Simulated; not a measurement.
# Bands of LaI2

```xyz
3
Lattice="-1.9783 1.9783 7.2390 1.9783 -1.9783 7.2390 1.9783 1.9783 -7.2390" Properties=species:S:1:pos:R:3 pbc="T T T"
La    0.0000    0.0000    0.0000
I     0.0000    0.0000    9.1401
I     0.0000    0.0000    5.3378
```

Atoms are numbered in the order listed.

The conventional cell has a = 3.957 Å, b = 3.957 Å, c = 14.478 Å, α = 90.00°, β = 90.00°, γ = 90.00°. La (atom 1) has 8 I at 3.38 Å as nearest neighbours. I (atom 2) has 4 La at 3.38 Å and 1 I at 3.80 Å as nearest neighbours.

The cell is the one relaxed in the Materials Project (mp-23194), not relaxed further here; entries there can be hypothetical.

Spin–orbit coupling is left out, though it moves levels of the heavy atoms by tenths of an eV or more.

Method: DFT, PBE, all-electron LAPW, scalar-relativistic.

Numerical set-up: a Γ-centred 12×12×12 k mesh, Fermi–Dirac smearing of 0.08 eV, basis error target 1 meV/atom, no spin polarisation.

Points in fractions of the reciprocal vectors of this cell: Γ (0, 0, 0), X (0, 0, 0.5), P (0.25, 0.25, 0.25), N (0, 0.5, 0), M (0.5, 0.5, -0.5), S (0.269, 0.731, -0.269), S0 (-0.269, 0.269, 0.269). The path joins them by straight lines in the order Γ–X–P–N–Γ–M–S–S0–Γ; legs that retrace an earlier one aren't tabulated. Energies are in eV from the Fermi level.

**Question.** Metal or insulator at this level of theory?

**Answer.** No gap opens: metallic or semimetallic.

**Question.** Tabulate bands 36 to 42, counted from the lowest band of the run, along the path.

**Answer.** 
```tsv
k (1/Å)	point	band 36	band 37	band 38	band 39	band 40	band 41	band 42
0.00	Γ	-2.76	-2.76	-2.64	-1.22	0.68	0.82	0.96
0.16		-3.08	-2.95	-2.68	-0.94	0.74	0.81	0.94
0.32		-3.32	-3.32	-2.77	-0.35	0.75	0.87	0.92
0.48		-3.68	-3.61	-2.80	0.26	0.64	0.91	0.95
0.64		-4.09	-3.99	-2.77	0.61	0.65	0.90	0.95
0.80		-4.30	-4.22	-2.77	0.74	0.81	0.87	0.98
0.96		-4.48	-4.36	-2.80	0.73	0.86	0.87	1.03
1.12	X	-4.76	-4.41	-2.82	0.62	0.88	0.88	1.04
1.15		-4.75	-4.42	-2.82	0.62	0.88	0.88	1.04
1.18		-4.73	-4.42	-2.82	0.63	0.88	0.88	1.04
1.22		-4.70	-4.44	-2.82	0.64	0.88	0.88	1.04
1.25		-4.67	-4.46	-2.82	0.66	0.88	0.88	1.04
1.28		-4.63	-4.49	-2.82	0.67	0.88	0.88	1.04
1.31		-4.59	-4.52	-2.82	0.68	0.88	0.88	1.04
1.34	P	-4.55	-4.55	-2.82	0.68	0.88	0.88	1.04
1.45		-4.62	-4.44	-2.84	0.75	0.87	0.88	1.03
1.57		-4.74	-4.18	-2.89	0.80	0.87	0.90	0.99
1.68		-4.45	-3.89	-2.97	0.63	0.86	0.94	0.99
1.79		-3.95	-3.61	-3.05	0.30	0.86	0.89	0.99
1.91		-3.48	-3.38	-3.04	-0.06	0.85	0.87	0.94
2.02		-3.36	-3.25	-2.74	-0.32	0.83	0.86	0.91
2.13	N	-3.36	-3.22	-2.57	-0.41	0.82	0.85	0.90
2.25		-3.30	-3.19	-2.61	-0.35	0.81	0.84	0.90
2.37		-3.18	-3.13	-2.71	-0.24	0.76	0.83	0.90
2.49		-3.05	-3.03	-2.85	-0.23	0.71	0.84	0.90
2.60		-3.03	-2.91	-2.88	-0.45	0.73	0.84	0.90
2.72		-3.14	-2.84	-2.75	-0.78	0.77	0.80	0.92
2.84		-3.01	-2.78	-2.67	-1.08	0.71	0.82	0.95
2.96	Γ	-2.76	-2.76	-2.64	-1.22	0.68	0.82	0.96
3.02		-2.76	-2.76	-2.70	-1.22	0.68	0.81	0.96
3.08		-2.85	-2.78	-2.78	-1.22	0.68	0.77	0.96
3.14		-3.09	-2.81	-2.81	-1.22	0.68	0.71	0.96
3.21		-3.16	-2.85	-2.85	-1.22	0.65	0.68	0.95
3.27		-3.12	-2.89	-2.89	-1.23	0.60	0.69	0.95
3.33		-3.08	-2.94	-2.94	-1.23	0.56	0.69	0.95
3.39	M	-3.05	-2.96	-2.96	-1.23	0.55	0.69	0.95
3.50		-3.10	-3.03	-2.97	-1.11	0.58	0.72	0.94
3.60		-3.21	-3.00	-2.98	-0.86	0.63	0.78	0.93
3.71		-3.30	-3.05	-2.89	-0.59	0.63	0.84	0.91
3.81		-3.34	-3.11	-2.78	-0.42	0.63	0.87	0.90
3.92		-3.36	-3.16	-2.68	-0.40	0.71	0.87	0.88
4.02		-3.35	-3.20	-2.60	-0.46	0.80	0.87	0.87
4.13	S	-3.32	-3.22	-2.56	-0.47	0.84	0.86	0.87
4.19		-3.32	-3.22	-2.56	-0.45	0.84	0.86	0.88
4.25		-3.34	-3.22	-2.56	-0.43	0.83	0.85	0.90
4.32		-3.36	-3.22	-2.56	-0.41	0.82	0.85	0.90
4.38		-3.36	-3.22	-2.56	-0.41	0.82	0.85	0.90
4.45		-3.34	-3.22	-2.56	-0.43	0.83	0.85	0.90
4.51		-3.32	-3.22	-2.56	-0.45	0.84	0.86	0.88
4.58	S0	-3.32	-3.22	-2.56	-0.47	0.84	0.86	0.87
4.70		-3.24	-3.20	-2.59	-0.37	0.83	0.86	0.87
4.82		-3.14	-3.13	-2.70	-0.21	0.78	0.86	0.87
4.94		-3.04	-2.99	-2.84	-0.17	0.73	0.86	0.87
5.06		-3.00	-2.94	-2.85	-0.38	0.75	0.84	0.89
5.19		-3.13	-2.84	-2.73	-0.73	0.79	0.80	0.92
5.31		-3.04	-2.78	-2.66	-1.06	0.71	0.82	0.95
5.43	Γ	-2.76	-2.76	-2.64	-1.22	0.68	0.82	0.96
```

Timing: the run behind this (3 atoms in its input) took 1.7 min of wall time on one thread of Arm Neoverse V2, with a peak memory of 0.9 GiB. Launch command: `dft run input.yaml --threads 1 --pin off --max-ram 4096MiB --backend cpu --events-out ev --progress --plain --runs-dir out`. The host was shared, so the time is rough. The program was a development build.
